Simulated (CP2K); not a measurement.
Runs of CP2K 2026.2 on Bi2O3. It takes space group P-3m1 (No. 164, trigonal). The conventional cell has a = 3.854 Å, b = 3.854 Å, c = 5.927 Å, α = 90.00°, β = 90.00°, γ = 120.00°. Bi (site symmetry 3m) is surrounded by 4 O at 2.30 to 2.34 Å. O (site symmetry -3m) is surrounded by 6 Bi at 2.65 Å. O (site symmetry 3m) is surrounded by 4 Bi at 2.30 to 2.34 Å. Measurements of this composition are mostly on another form, of space group No. 14.

```csv
task,level,potentials or basis,spin,k points reduced by the point group,ADDED_MOS,points a segment of the path (NPOINTS),bands added on the path,CUTOFF of the grids,gap on the mesh (eV),pressure (GPa),largest force (eV/Å)
band structure,r2SCAN,"GTH_POTENTIALS Bi GTH-PBE-q5, O GTH-PBE-q6; DZVP-MOLOPT-SR-GTH basis",off,yes,[16],6,4,900 Ry,(b),6.3,0.41
single point,PBE,"GTH_POTENTIALS Bi GTH-PBE-q5, O GTH-PBE-q6; DZVP-MOLOPT-SR-GTH basis",off,yes,[16],-,-,700 Ry,(d),8.3,0.54
single point,PBE,"POTENTIAL_UZH Bi GTH-PBE-q5, O GTH-PBE-q6; ccGRB-D basis",off,yes,[16],-,-,700 Ry,1.35,10.4,0.84
single point,PBE,"POTENTIAL_UZH Bi GTH-PBE-q5, O GTH-PBE-q6; TZV2P-MOLOPT-PBE-GTH basis",off,yes,[16],-,-,700 Ry,1.23,(a),0.46
single point,PBE,"GTH_POTENTIALS Bi GTH-PBE-q5, O GTH-PBE-q6; TZVP-MOLOPT-SR-GTH, TZVP-MOLOPT-GTH basis",off,yes,[16],-,-,700 Ry,1.23,8.1,0.57
band structure,r2SCAN,"GTH_SOC_POTENTIALS Bi GTH-PBE-q5, O GTH-PBE-q6; DZVP-MOLOPT-SR-GTH basis","SOC, no magnetisation",-,[16],6,4,900 Ry,-,6.3,0.41
single point,PBE,"POTENTIAL_UZH Bi GTH-PBE-q5, O GTH-PBE-q6; TZVP-MOLOPT-PBE-GTH basis",off,yes,[16],-,-,700 Ry,1.23,7.3,0.54
single point,PBE,"GTH_POTENTIALS Bi GTH-PBE-q5, O GTH-PBE-q6; SZV-MOLOPT-SR-GTH basis",off,yes,[6],-,-,700 Ry,0.58,(c),1.32
single point,PBE,"POTENTIAL_UZH Bi GTH-PBE-q5, O GTH-PBE-q6; DZVP-MOLOPT-PBE-GTH basis",off,yes,[16],-,-,700 Ry,1.18,7.9,0.55
```

Alike in all rows: cell as given; k mesh 8 × 8 × 5; smearing fermi-dirac 0.05 eV.

**Question.** Fill in the values left out.

**Answer.** (a) 6.7; (b) 1.36; (c) 17.8; (d) 1.17.

Caveats: the basis of atomic orbitals isn't converged, which shifts pressures, moduli and gaps; spin-orbit coupling is left out, which as a rule narrows the gap of such compounds by several tenths of an eV (some runs); an odd mesh through Γ misses points on the zone boundary, where band edges often lie (some runs); the potentials were made for another functional, which shifts forces and pressure (some runs); the mesh misses the band edges, which the band path finds closer together (some runs); a minimal basis gives rough bond lengths, pressures and levels (some runs); forces of over 1 eV/Å show positions far from the minimum, so gaps and moduli don't describe the material at rest (some runs).

A k mesh can miss the band edges, and rows without SOC leave out spin-orbit coupling on Bi.

Wall time of the runs with 5 atoms in the input: PBE single point (7 runs), 17 s to 2.3 min each on one thread of Arm Neoverse V2; r2SCAN band structure, 2.1 min on one thread of Intel Xeon 6975P-C (Granite Rapids); r2SCAN band structure with spin-orbit coupling, 2.2 min on one thread of Intel Xeon 6975P-C (Granite Rapids). Launch command of the longest: `OMP_NUM_THREADS=1 cp2k.psmp -i bi2o3_scf.inp -o bi2o3_scf.out`. The times give a sense of scale, and aren't a controlled comparison. The hosts were shared with other jobs.
